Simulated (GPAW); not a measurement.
Crystal: Zn.

```
Zn
1.0
    -1.56904    1.56904    1.56904
     1.56904   -1.56904    1.56904
     1.56904    1.56904   -1.56904
Zn
1
Direct
  0.00000 0.00000 0.00000
```

This isn't the form of Zn at room conditions, which is hcp.

| Property | Result |
| --- | --- |
| Program | GPAW 26.7.0 |
| Task | relaxation of cell and atoms |
| Functional | PBEsol |
| Dispersion | D4 |
| Potentials or basis | PAW data sets generated in the run's folder for this functional |
| Cutoff | 600 eV |
| Basis | pw |
| k mesh | 12 × 12 × 12 |
| Occupations | fermi-dirac, width 0.05 eV |
| Spin | no spin polarisation |

At the start: pressure -7.2 GPa; volume 15.45 Å³/atom.

**Question.** Where does the relaxation end?

**Answer.** Over 5 steps the energy falls by 40.1 meV/atom and the volume is 13.88 Å³/atom (-10.1 %); space group Im-3m (No. 229, to 0.05 Å).

Step by step:
| step | energy change (eV) | largest force (eV/Å) | pressure (GPa) | volume (Å³) |
| --- | --- | --- | --- | --- |
| 1 | 0.0000 | 0.0000 | -7.22 | 15.45 |
| 2 | -0.0181 | 0.0000 | -5.68 | 15.00 |
| 3 | -0.0385 | 0.0000 | 1.93 | 13.62 |
| 4 | -0.0401 | 0.0000 | -0.32 | 13.93 |
| 5 | -0.0401 | 0.0000 | -0.01 | 13.88 |

Final structure:
```yaml
crystal:
  lattice:
    - [-1.51412, 1.51412, 1.51412]
    - [1.51412, -1.51412, 1.51412]
    - [1.51412, 1.51412, -1.51412]
  atoms:
    - { symbol: Zn, position: [0.00000, 0.00000, 0.00000] }
```

Caveat: the real-space grid changes only in steps as the cell moves; pairwise dispersion overbinds metals, which lowers pressure and volume.

The PBEsol+D4 cell relaxation behind this took 38 s on one thread of Arm Neoverse V2. The host was shared with other jobs.
